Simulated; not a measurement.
The system is BaH2.

```xyz
6
Lattice="4.4620 0.0000 0.0000 -2.2310 3.8642 0.0000 0.0000 0.0000 6.0553" Properties=species:S:1:pos:R:3 pbc="T T T"
Ba    0.0000    2.5762    1.5138
Ba    2.2310    1.2881    4.5415
H     0.0000    0.0000    0.0000
H     0.0000    0.0000    3.0276
H     2.2310    1.2881    1.5138
H     0.0000    2.5762    4.5415
```

The cell comes from a database or a generator and needn't be the stable form of this composition.

Base run:

| Property | Result |
| --- | --- |
| Program | unnamed code |
| Functional | RPBE |
| Potentials or basis | built-in PAW |
| Cutoff | 420 eV (not typed: the program's choice for these potentials) |
| k mesh | 7 × 7 × 5 |
| Occupations | fermi-dirac, width 0.05 eV |
| Spin | no spin polarisation |

Its results: band gap on the k mesh 2.15 eV, indirect (least direct gap 2.97 eV); pressure 1.0 GPa.

Q: The run is repeated on the same cell with these changes: functional from RPBE to LDA. What comes out?

A: Band gap on the k mesh 1.68 eV, indirect (least direct gap 2.56 eV); pressure -3.5 GPa.

LDA binds more tightly than RPBE, so the same cell stands under less pressure.

Caveats: the k mesh misses the band edges, so the gap on the mesh is wider than the one along the path; spin-orbit coupling is left out, which moves the levels of the heavy elements; the PAW data sets come from PBE, with cores solved anew for the run's functional, which leaves a small shift of forces and pressure.

Wall times with 6 atoms in the input: LDA band structure, 1.7 s; RPBE band structure, 1.8 s. They ran on 2 threads of AMD EPYC 9R45 (Zen 5). Launch command: `dft run input.yaml --threads 2 --pin off --max-ram 5632MiB --backend cpu --events-out ev --progress --plain --runs-dir out`. This isn't a like-for-like benchmark. The hosts were shared, and the program was a development build.
